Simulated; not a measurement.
# Na6S2ClO8F — ¹⁷O NMR of the central transition

Cell: an entry of the Crystallography Open Database (COD), its atoms then relaxed with PBE in this cell.

Space group Fm-3m (No. 225); a = 10.1500 Å.

| site | Wyckoff | site symmetry | x | y | z |
| --- | --- | --- | --- | --- | --- |
| Na | 24e | 4m.m | 0.2484 | 0.5000 | 0.5000 |
| S | 8c | -43m | 0.2500 | 0.2500 | 0.2500 |
| Cl | 4a | m-3m | 0.0000 | 0.0000 | 0.0000 |
| O | 32f | .3m | 0.1649 | 0.1649 | 0.1649 |
| F | 4b | m-3m | 0.5000 | 0.5000 | 0.5000 |

One atom of each set is listed; the run and its k-mesh use a cell of 18 atoms with edges of 7.18, 7.18, 7.18 Å.

Method: Kohn–Sham DFT, PBE, plane waves and PAW, scalar-relativistic, 420 eV cutoff, Γ-centred 4×4×4 k-points, Fermi–Dirac smearing 0.02 eV.

¹⁷O has I = 5/2 and Q = -25.58 mb (Pyykkö 2018); at 14.1 T its Larmor frequency is ν₀ = 81.4 MHz. Only the quadrupole interaction is simulated: positions count from each site's isotropic chemical shift, and J coupling is left out, as are shift anisotropy and dipolar coupling, which fast spinning averages.

Simulated pattern of one O site (fast magic-angle spinning, Gaussian broadening 0.3 kHz):

(offset (kHz), height): (-12.17, 0), (-11.69, 4), (-11.21, 6), (-10.73, 6), (-10.25, 6), (-9.77, 7), (-9.29, 7), (-8.81, 7), (-8.33, 7), (-7.85, 8), (-7.37, 81), (-6.89, 73), (-6.41, 53), (-5.93, 47), (-5.45, 44), (-4.97, 43), (-4.49, 43), (-4.01, 45), (-3.53, 48), (-3.05, 53), (-2.57, 64), (-2.09, 100), (-1.61, 87), (-1.13, 0)

Question: Which |C_Q| and η does the pattern imply?

Answer: The pattern spans 10.1 kHz before broadening and its centre of gravity is at -4.70 kHz, which fixes P_Q; the places of the horns and steps fix η. That gives P_Q = 7.99 MHz, |C_Q| = 7.99 MHz and η = 0.00. The sign of C_Q can't be read from the pattern.

An axis of threefold or higher order runs through O, so V_zz lies along it and η is zero.

Run time: the run behind this (18 atoms in its input) took 52 s (wall time) on one thread of Arm Neoverse V1. Launch command: `dft run input.yaml --threads 1 --pin off --max-ram 2560MiB --backend cpu --events-out ev --progress --plain --runs-dir out`. The host was shared with other jobs. The program was a development build.
